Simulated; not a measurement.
# Ga2AsP (R3m): notebook

The runs below take Ga2AsP through single point, with PBE.

All numbers are computed with an electronic-structure code; they aren't measurements. Logs are shortened: lines on timing, memory, paths and dates and some standing lists are left out, and cuts for length are marked.

### Step 1. The structure

Symmetry: R3m, No. 160, trigonal system. The conventional cell has a = 3.930 Å, b = 3.930 Å, c = 19.252 Å, α = 90.00°, β = 90.00°, γ = 120.00°. Around As (site symmetry 3m) lie 4 Ga at 2.42 to 2.45 Å. Ga (site symmetry 3m) is surrounded by 1 P at 2.36 Å and 3 As at 2.42 Å. Ga (site symmetry 3m) has 3 P at 2.39 Å and 1 As at 2.45 Å as nearest neighbours. P (site symmetry 3m) has 4 Ga at 2.36 to 2.39 Å as nearest neighbours.

The cell comes from a database or a generator and needn't be the stable form of this composition.

### Step 2. Single point, PBE, 20.17 Å³/atom (volume scaled by 0.94)

The input, input.yaml:

```yaml
crystal:
  lattice:
    - [1.9249939076, 1.1113957507, 6.286263525]
    - [-1.9249939076, 1.1113957507, 6.286263525]
    - [0.0, -2.2227915014, 6.286263525]
  atoms:
    - { symbol: As, position: [0.87506653, 0.87506653, 0.87506653] }
    - { symbol: Ga, position: [0.49750896, 0.49750896, 0.49750896] }
    - { symbol: Ga, position: [0.0024443, 0.0024443, 0.0024443] }
    - { symbol: P, position: [0.37498022, 0.37498022, 0.37498022] }
kpoints:
  mp_grid: { grid: [8, 8, 8] }
scf:
  occupations: { method: fermi_dirac, width: 0.05 }
hamiltonian:
  xc: pbe
  pseudopotentials: { kind: all_electron, lapw: { basis_error: 0.001 } }
output:
  forces: true
  stress: true
  eigenvalues: true
```

Potentials or basis: all-electron LAPW, scalar-relativistic.

Launch:

```
dft run input.yaml --threads 2 --pin off --max-ram 6144MiB --backend cpu --events-out ev --progress --plain --runs-dir out
```

The program printed:

```text
Warning: RAYON_NUM_THREADS=2 ignored (pool sized by the plan → 2); use --threads N
LAPW: plane waves up to 9.463 Å⁻¹, error target 1.0e-3 eV per atom; small_component_spin mean_spin; P in spheres of 1.115 Å, 13 of its electrons in bands, Dirac shells []; Ga in spheres of 1.195 Å, 21 of its electrons in bands, Dirac shells []; As in spheres of 1.179 Å, 23 of its electrons in bands, Dirac shells [] (how accurate: hamiltonian.pseudopotentials.lapw.basis_error, Limitations)
Engine: dft, x86_64-unknown-linux-gnu
Pseudopotentials: kind: all_electron
Pseudopotential: As, LAPW, valence charge 23, lapw/all_electron/scalar/gaussian/As, Koelling and Harmon's equation, gaussian nucleus
Pseudopotential: Ga, LAPW, valence charge 21, lapw/all_electron/scalar/gaussian/Ga, Koelling and Harmon's equation, gaussian nucleus
Pseudopotential: P, LAPW, valence charge 13, lapw/all_electron/scalar/gaussian/P, Koelling and Harmon's equation, gaussian nucleus
Functional definition: PBE
  parameter kappa = 0.804
  parameter beta = 0.06672455060314922
  exchange = pbe_x(kappa = kappa, mu = beta*pi^2/3)
  correlation = pbe_c(beta = beta)
Crystal: 4 atoms, lattice volume = 80.694 Å³
Basis set: ecut = 341.2039169788236 eV, 1141 PW (Γ), FFT grids on a1−a3, a2−a3, a3, exchange–correlation at level 2
Bands: 47, of which v1, the nominal top of the filled ones, is band 39 counted from 1 (38 counted from 0)
Symmetry: 6 space group operations
Space group: R3m (ITA 160), of the structure as read, at distance tolerance 4.3e-5 Å
k-points: 65 of 512 (time reversal used)
Non-local potential: As, projectors of the file, none
Non-local potential: Ga, projectors of the file, none
Non-local potential: P, projectors of the file, none
Initial density: superposition of atomic densities (chi_scale 0.1, normalization cell, long waves kept (reshape's long-wave potential 0.06 eV rms))
Initial wavefunctions: plane waves of lowest kinetic energy (no species holds an atomic orbital)
Functional: x = pbe(κ = 0.804, μ = 0.2195149727645171), c = pbe(β = 0.06672455060314922)
iter 1 solved again at ethr=1.94e-3 eV; its pass at ethr=1.00e-1 eV (dr2=1.51e0 eV) is discarded
SCF iter   1: F=—  HF=-176634.376807 eV  |F-HF|=—  |Δ(HF+E_count)|=         —  Δρ=3.74e-2  dr2=1.52e0  ethr=1.94e-3  ⟨swp⟩=2.0  Hψ=19547  notcnv=0
preconditioner: auto → Resta (q_TF=auto, 2.713 Å⁻¹)  ε∞=3.6  [insulator: Δε(μ)=1.624 eV  Ē_g=15.316 eV  σ=0.050 eV  W_gap=1.00  n_scr=28 (ndim 8)  ℏωp=24.8 eV  f_vac=0.037  D(μ)=0.00/eV (n_scr^D=0)  ε∞_Penn≈3.6]
SCF iter   2: F=—  HF=-176634.010370 eV  |F-HF|=—  |Δ(HF+E_count)|=   3.66e-1  Δρ=2.06e-2  dr2=4.41e-1  ethr=1.94e-3  ⟨swp⟩=2.0  Hψ=8913  notcnv=0
SCF iter   3: F=—  HF=-176633.953983 eV  |F-HF|=—  |Δ(HF+E_count)|=   5.64e-2  Δρ=9.06e-3  dr2=9.52e-2  ethr=5.65e-4  ⟨swp⟩=2.0  Hψ=8911  notcnv=0
SCF iter   4: F=—  HF=-176633.917015 eV  |F-HF|=—  |Δ(HF+E_count)|=   3.70e-2  Δρ=3.41e-3  dr2=1.66e-2  ethr=1.22e-4  ⟨swp⟩=2.0  Hψ=8909  notcnv=0
iter 5 solved again at ethr=1.64e-6 eV; its pass at ethr=2.13e-5 eV (dr2=1.28e-3 eV) is discarded
SCF iter   5: F=—  HF=-176633.917543 eV  |F-HF|=—  |Δ(HF+E_count)|=         —  Δρ=1.02e-3  dr2=1.28e-3  ethr=1.64e-6  ⟨swp⟩=2.0  Hψ=14932  notcnv=0
the basis was enlarged: its passes take 332.3 KiB over the memory plan, 2 of 2 planned eigensolver slots
SCF iter   6: F=—  HF=-176633.918732 eV  |F-HF|=—  |Δ(HF+E_count)|=   1.19e-3  Δρ=4.08e-4  dr2=1.49e-4  ethr=1.64e-6  ⟨swp⟩=3.0  Hψ=8887  notcnv=0
SCF iter   7: F=—  HF=-176633.918993 eV  |F-HF|=—  |Δ(HF+E_count)|=   2.60e-4  Δρ=1.08e-4  dr2=1.10e-5  ethr=1.91e-7  ⟨swp⟩=3.0  Hψ=8915  notcnv=0
SCF iter   8: F=—  HF=-176633.918993 eV  |F-HF|=—  |Δ(HF+E_count)|=   2.28e-7  Δρ=4.66e-5  dr2=1.69e-6  ethr=1.41e-8  ⟨swp⟩=3.0  Hψ=8910  notcnv=0
SCF iter   9: F=—  HF=-176633.918999 eV  |F-HF|=—  |Δ(HF+E_count)|=   6.40e-6  Δρ=1.45e-5  dr2=2.51e-7  ethr=2.17e-9  ⟨swp⟩=3.0  Hψ=9071  notcnv=0
SCF iter  10: F=—  HF=-176633.918999 eV  |F-HF|=—  |Δ(HF+E_count)|=   7.34e-7  Δρ=1.07e-5  dr2=7.05e-8  ethr=3.22e-10  ⟨swp⟩=3.0  Hψ=9091  notcnv=0
SCF iter  11: F=-176633.918999 eV  HF=-176633.918999 eV  |F-HF|=2.24e-8  |Δ(HF+E_count)|=   2.94e-7  Δρ=3.16e-6  dr2=8.56e-9  ethr=9.03e-11  ⟨swp⟩=3.0  Hψ=8911  notcnv=0
SCF 1 converged in 11 iterations: F = -176633.918999 eV  dr2 = 8.56e-9
SCF converged after 11 iterations
Free energy (F): -176633.918999 eV
Harris-Foulkes:  -176633.918999 eV  (|F-HF|=2.24e-8)
Internal energy: -176633.918999 eV  (E = F + TS)
E sigma→0 (E₀):  -176633.918999 eV
Entropy (-TS):   -0.000000 eV (-0.000 meV/atom)
Fermi energy:    10.571241 eV
--- Per-component energies (eV) ---
  E_band       = -3852.459039
  E_kinetic    = 180131.966196
  E_xc         = -7036.184469
  E_electrostatic = -349729.700726  (all electrons and nuclei)
  E_smearing   = -0.000000  (= −TS)
  E_closure    = 0.000000  (closes the sum)
  E_atoms      = -176616.772295  (free atoms, spherical and without spin; not in F)
  Σ components = -176633.918999   (vs F -176633.918999, Δ=0.00e0)
  Basis errors (estimates in eV, not in F): energy 3.5e-4 per atom: plane waves 3.1e-4 (1.8e-4 summed), levels above the bands 1.6e-63, relativity 8.4e-9, radial functions 3.6e-5, core shells 8.6e-11; eigenvalues (radial functions only) 1.1e-6; not estimated: angular momenta, meshes, grids; target (lapw.basis_error) 1.0e-3; muffin-tin radii P 1.115 Å, Ga 1.195 Å, As 1.179 Å
--- Forces (eV/Å), atoms counted from 1 ---
  atom   1  As     0.00000000    -0.00000000     0.08926762
  atom   2  Ga     0.00000000     0.00000000    -0.05637831
  atom   3  Ga     0.00000000     0.00000000     0.05264059
  atom   4  P     -0.00000000     0.00000000    -0.08552877
  max |Σ_I F_I| component: 1.13e-6 eV/Å
--- Stress (GPa, compression-positive) ---
        8.316097       0.000000       0.000000
        0.000000       8.316097      -0.000000
       -0.000000      -0.000000       8.406433
  P = ⅓ Tr σ = 8.3462 GPa (83.462 kbar)
--- Band table (eV; the first three rows and the last of 65) ---
  k-point 0: bands = ["-174.7272", "-158.1693", "-133.7830", "-133.6415", "-118.1040", "-118.0983", "-118.0983", "-108.6441", "-108.6441", "-108.6395", "-84.5218", "-84.5109", "-84.5109", "-84.3767", "-84.3767", "-84.3668", "-25.1615", "-25.1586", "-25.1586", "-25.1464", "-25.1464", "-5.0559", "-4.9730", "-4.9730", "-4.8939", "-4.8885", "-4.8885", "-4.8322", "-4.8322", "-4.7472", "-4.7472", "-3.2175", "-1.0870", "2.8705", "8.5450", "8.5450", "9.8326", "9.9408", "9.9408", "11.2837", "11.5357", "13.5984", "13.5984", "13.7057", "14.5777", "14.5777", "17.9095"]
  k-point 1: bands = ["-174.7272", "-158.1693", "-133.7830", "-133.6415", "-118.1040", "-118.0983", "-118.0983", "-108.6441", "-108.6441", "-108.6395", "-84.5218", "-84.5109", "-84.5109", "-84.3767", "-84.3767", "-84.3668", "-25.1614", "-25.1587", "-25.1584", "-25.1465", "-25.1462", "-5.0562", "-4.9820", "-4.9670", "-4.8937", "-4.8908", "-4.8864", "-4.8372", "-4.8275", "-4.7509", "-4.7472", "-3.0242", "-0.9608", "2.9981", "7.3810", "8.3171", "8.3994", "9.4916", "9.4949", "12.2172", "12.5579", "13.4391", "14.1772", "14.2180", "14.5939", "15.1602", "18.3553"]
  k-point 2: bands = ["-174.7272", "-158.1693", "-133.7830", "-133.6415", "-118.1040", "-118.0983", "-118.0983", "-108.6441", "-108.6441", "-108.6395", "-84.5218", "-84.5110", "-84.5109", "-84.3767", "-84.3767", "-84.3667", "-25.1610", "-25.1588", "-25.1581", "-25.1466", "-25.1458", "-5.0620", "-5.0006", "-4.9535", "-4.9006", "-4.8938", "-4.8809", "-4.8370", "-4.8168", "-4.7590", "-4.7460", "-2.4746", "-0.6356", "3.2337", "5.8645", "6.3915", "7.8732", "8.6248", "8.7080", "12.3199", "12.8394", "13.6800", "15.3277", "15.4074", "15.8035", "16.5042", "17.5345"]
  k-point 64: bands = ["-174.7272", "-158.1693", "-133.7830", "-133.6415", "-118.1040", "-118.0983", "-118.0983", "-108.6441", "-108.6441", "-108.6395", "-84.5218", "-84.5109", "-84.5109", "-84.3767", "-84.3767", "-84.3668", "-25.1615", "-25.1586", "-25.1586", "-25.1464", "-25.1464", "-5.0421", "-4.9707", "-4.9707", "-4.9196", "-4.8835", "-4.8835", "-4.8387", "-4.8387", "-4.7483", "-4.7483", "-2.5478", "-2.2672", "5.5639", "5.8598", "8.8036", "8.8036", "9.4396", "9.4396", "11.6081", "12.1055", "14.2974", "14.2974", "14.8383", "14.8383", "16.0099", "16.5856"]
```

It took 85 s on 2 threads of Intel Xeon Platinum 8259CL at 2.50GHz (Skylake/Cascade Lake), shared host; peak memory 0.81 GiB.

What came out:

```yaml
Free_energy: -176633.9190 eV
Pressure: 8.3 GPa
Largest_force: 0.089 eV/Å
Band_gap_on_the_k_mesh: 1.31 eV, indirect (least direct gap 1.34 eV)
```

### Step 3. Single point, PBE, 20.60 Å³/atom (volume scaled by 0.96)

Edit input.yaml of step 2 so:

```diff
@@ -2,5 +2,5 @@
   lattice:
-    - [1.9249939076, 1.1113957507, 6.286263525]
-    - [-1.9249939076, 1.1113957507, 6.286263525]
-    - [0.0, -2.2227915014, 6.286263525]
+    - [1.9385506494, 1.1192227392, 6.3305344451]
+    - [-1.9385506494, 1.1192227392, 6.3305344451]
+    - [0.0, -2.2384454784, 6.3305344451]
   atoms:
```

Potentials or basis: all-electron LAPW, scalar-relativistic.

Launch:

```
dft run input.yaml --threads 2 --pin off --max-ram 6144MiB --backend cpu --events-out ev --progress --plain --runs-dir out
```

Run time: 78 s. Hardware: 2 threads of Intel Xeon Platinum 8259CL at 2.50GHz (Skylake/Cascade Lake), shared host; peak memory 0.81 GiB.

Results (log left out):

```yaml
Free_energy: -176633.9969 eV
Pressure: 6.2 GPa
Largest_force: 0.070 eV/Å
Band_gap_on_the_k_mesh: 1.25 eV, direct
```

### Step 4. Single point, PBE, 21.03 Å³/atom (volume scaled by 0.98)

Edit input.yaml of step 3 so:

```diff
@@ -2,5 +2,5 @@
   lattice:
-    - [1.9385506494, 1.1192227392, 6.3305344451]
-    - [-1.9385506494, 1.1192227392, 6.3305344451]
-    - [0.0, -2.2384454784, 6.3305344451]
+    - [1.9519203867, 1.1269417607, 6.374194683]
+    - [-1.9519203867, 1.1269417607, 6.374194683]
+    - [0.0, -2.2538835213, 6.374194683]
   atoms:
```

Launch:

```
dft run input.yaml --threads 2 --pin off --max-ram 6144MiB --backend cpu --events-out ev --progress --plain --runs-dir out
```

Wall time 85 s (2 threads of Intel Xeon Platinum 8259CL at 2.50GHz (Skylake/Cascade Lake), shared host); peak memory 0.8 GiB.

Results (log left out):

| Property | Result |
| --- | --- |
| Free energy | -176634.0534 eV |
| Pressure | 4.3 GPa |
| Largest force | 0.053 eV/Å |
| Band gap on the k mesh | 1.13 eV, direct |

### Step 5. Single point, PBE, 21.46 Å³/atom

Edit input.yaml of step 4 so:

```diff
@@ -2,5 +2,5 @@
   lattice:
-    - [1.9519203867, 1.1269417607, 6.374194683]
-    - [-1.9519203867, 1.1269417607, 6.374194683]
-    - [0.0, -2.2538835213, 6.374194683]
+    - [1.965109438, 1.134556463, 6.4172648725]
+    - [-1.965109438, 1.134556463, 6.4172648725]
+    - [0.0, -2.269112926, 6.4172648725]
   atoms:
```

Launch:

```
dft run input.yaml --threads 2 --pin off --max-ram 6144MiB --backend cpu --events-out ev --progress --plain --runs-dir out
```

Run time: 85 s. Hardware: 2 threads of Intel Xeon Platinum 8259CL at 2.50GHz (Skylake/Cascade Lake), shared host; peak memory 0.8 GiB.

It converged, with:

- Free energy: -176634.0907 eV
- Pressure: 2.6 GPa
- Largest force: 0.037 eV/Å
- Band gap on the k mesh: 1.00 eV, direct

### Step 6. Single point, PBE, 21.89 Å³/atom (volume scaled by 1.02)

Edit input.yaml of step 5 so:

```diff
@@ -2,5 +2,5 @@
   lattice:
-    - [1.965109438, 1.134556463, 6.4172648725]
-    - [-1.965109438, 1.134556463, 6.4172648725]
-    - [0.0, -2.269112926, 6.4172648725]
+    - [1.9781237871, 1.1420703009, 6.4597645539]
+    - [-1.9781237871, 1.1420703009, 6.4597645539]
+    - [0.0, -2.2841406019, 6.4597645539]
   atoms:
```

Potentials or basis: all-electron LAPW, scalar-relativistic.

Launch:

```
dft run input.yaml --threads 2 --pin off --max-ram 6144MiB --backend cpu --events-out ev --progress --plain --runs-dir out
```

Wall time 82 s (2 threads of Intel Xeon Platinum 8259CL at 2.50GHz (Skylake/Cascade Lake), shared host); peak memory 0.79 GiB.

The run converged. Its results:

```
Free energy            : -176634.1107 eV
Pressure               : 1.1 GPa
Largest force          : 0.032 eV/Å
Band gap on the k mesh : 0.86 eV, direct
```

### Step 7. Single point, PBE, 22.32 Å³/atom (volume scaled by 1.04)

Edit input.yaml of step 6 so:

```diff
@@ -2,5 +2,5 @@
   lattice:
-    - [1.9781237871, 1.1420703009, 6.4597645539]
-    - [-1.9781237871, 1.1420703009, 6.4597645539]
-    - [0.0, -2.2841406019, 6.4597645539]
+    - [1.9909691066, 1.1494865497, 6.5017122524]
+    - [-1.9909691066, 1.1494865497, 6.5017122524]
+    - [0.0, -2.2989730993, 6.5017122524]
   atoms:
```

Launch:

```
dft run input.yaml --threads 2 --pin off --max-ram 6144MiB --backend cpu --events-out ev --progress --plain --runs-dir out
```

Wall time 95 s (2 threads of Intel Xeon Platinum 8259CL at 2.50GHz (Skylake/Cascade Lake), shared host); peak memory 0.79 GiB.

The run converged. Its results:

```yaml
Free_energy: -176634.1153 eV
Pressure: -0.2 GPa
Largest_force: 0.027 eV/Å
Band_gap_on_the_k_mesh: 0.72 eV, direct
```

### Step 8. Single point, PBE, 22.75 Å³/atom (volume scaled by 1.06)

Edit input.yaml of step 7 so:

```diff
@@ -2,5 +2,5 @@
   lattice:
-    - [1.9909691066, 1.1494865497, 6.5017122524]
-    - [-1.9909691066, 1.1494865497, 6.5017122524]
-    - [0.0, -2.2989730993, 6.5017122524]
+    - [2.0036507804, 1.1568083174, 6.5431255489]
+    - [-2.0036507804, 1.1568083174, 6.5431255489]
+    - [0.0, -2.3136166349, 6.5431255489]
   atoms:
```

Launch:

```
dft run input.yaml --threads 2 --pin off --max-ram 6144MiB --backend cpu --events-out ev --progress --plain --runs-dir out
```

Run time: 92 s. Hardware: 2 threads of Intel Xeon Platinum 8259CL at 2.50GHz (Skylake/Cascade Lake), shared host; peak memory 0.8 GiB.

It converged, with:

| Item | Value |
| --- | --- |
| Free energy | -176634.1061 eV |
| Pressure | -1.5 GPa |
| Largest force | 0.023 eV/Å |
| Band gap on the k mesh | 0.58 eV, direct |
